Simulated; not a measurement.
The cell is a 10-atom cell of Al₂Se₃ (Cc) from a materials database; cell and atoms were relaxed with r2SCAN. Space group Cc (No. 9), monoclinic; a = 11.819 Å, b = 6.779 Å, c = 7.391 Å, β = 121.1° in the conventional setting, 25.36 Å³ an atom. Al is surrounded by 4 Se at 2.31–2.44 Å; Al is surrounded by 4 Se at 2.32–2.45 Å; Se is surrounded by 2 Al at 2.31–2.32 Å; Se is surrounded by 3 Al at 2.43–2.45 Å; Se is surrounded by 3 Al at 2.43–2.44 Å.

```
Al Se
1.0
     5.90969   -3.38950    0.00019
     5.90969    3.38950    0.00019
    -3.81369    0.00000    6.33084
Al Se
4 6
Direct
  0.55487 0.36173 0.87062
  0.36173 0.55487 0.37062
  0.86510 0.73377 0.88270
  0.73377 0.86510 0.38270
  0.91260 0.09056 0.01214
  0.09056 0.91260 0.51214
  0.24241 0.41474 0.98643
  0.41474 0.24241 0.48643
  0.57328 0.75115 0.99810
  0.75115 0.57328 0.49810
```

4 runs of a plane-wave code on this cell differ in the functional (and in the settings that go with it). Levels are in eV from each run's valence top; v1 is the last filled band, c1 the first empty one.

Run A, mean stress 0.0 GPa (compression positive):
```
point     v2     v1    c1    c2
    Γ  -0.66  -0.02  3.58  4.18
    C  -1.18  -0.20  4.02  4.24
   Y₂  -1.46  -0.23  4.24  4.60
   M₂  -0.61  -0.61  4.14  4.14
    D  -0.70  -0.70  4.34  4.34
    A  -0.73  -0.73  4.76  4.76
```

Run B, mean stress +1.7 GPa (compression positive):
```
point     v2     v1    c1    c2
    Γ  -0.64  -0.03  1.93  2.54
    C  -1.10  -0.17  2.42  2.64
   Y₂  -1.37  -0.20  2.66  2.93
   M₂  -0.57  -0.57  2.54  2.54
    D  -0.64  -0.64  2.73  2.73
    A  -0.67  -0.67  3.12  3.12
```

Run C, mean stress 0.0 GPa (compression positive):
```
point     v2     v1    c1    c2
    Γ  -0.67  -0.02  2.52  3.05
    C  -1.13  -0.17  2.88  3.08
   Y₂  -1.39  -0.20  3.08  3.43
   M₂  -0.58  -0.58  3.00  3.00
    D  -0.66  -0.66  3.18  3.18
    A  -0.70  -0.70  3.57  3.57
```

Run D, mean stress 0.0 GPa (compression positive):
```
point     v2     v1    c1    c2
    Γ  -0.66  -0.02  2.90  3.48
    C  -1.18  -0.19  3.32  3.53
   Y₂  -1.45  -0.22  3.53  3.89
   M₂  -0.61  -0.61  3.44  3.44
    D  -0.69  -0.69  3.64  3.64
    A  -0.72  -0.72  4.06  4.06
```

Problem. Match the runs to PBE, r2SCAN, HSE06, PBE0.

Solution. A is PBE0, B is PBE, C is r2SCAN, D is HSE06. In order of the gap: PBE 1.93, r2SCAN 2.52, HSE06 2.90, PBE0 3.58 eV.

The values are computed, spin-unpolarised, and not measurements.

The runs are scalar-relativistic, without spin-orbit coupling.

The stress of a hybrid is loosely converged in these runs.

The meshes of the hybrids are coarse, so their gaps aren't converged to the digits shown.

Wall time of the runs with 10 atoms in the input: r2SCAN single point, 32 s on 2 threads; PBE band structure, 40 s on 2 threads; PBE relaxation, 70 s on 2 threads; HSE06 single point, 89 s on one NVIDIA H100 GPU, with 2 threads; PBE0 single point, 1.9 min on one NVIDIA H100 GPU, with 2 threads; r2SCAN relaxation, 2 min on 2 threads. They ran on 2 threads of AMD EPYC 7R13 (Zen 3), plus one NVIDIA H100 GPU for 2 of the runs. Launch command of the longest: `dft run input.yaml --threads 2 --pin off --max-ram 29491MiB --backend cpu --events-out ev --progress --plain --runs-dir out`. This isn't a like-for-like benchmark. The hosts were shared, so the times are rough. The program was a development build.
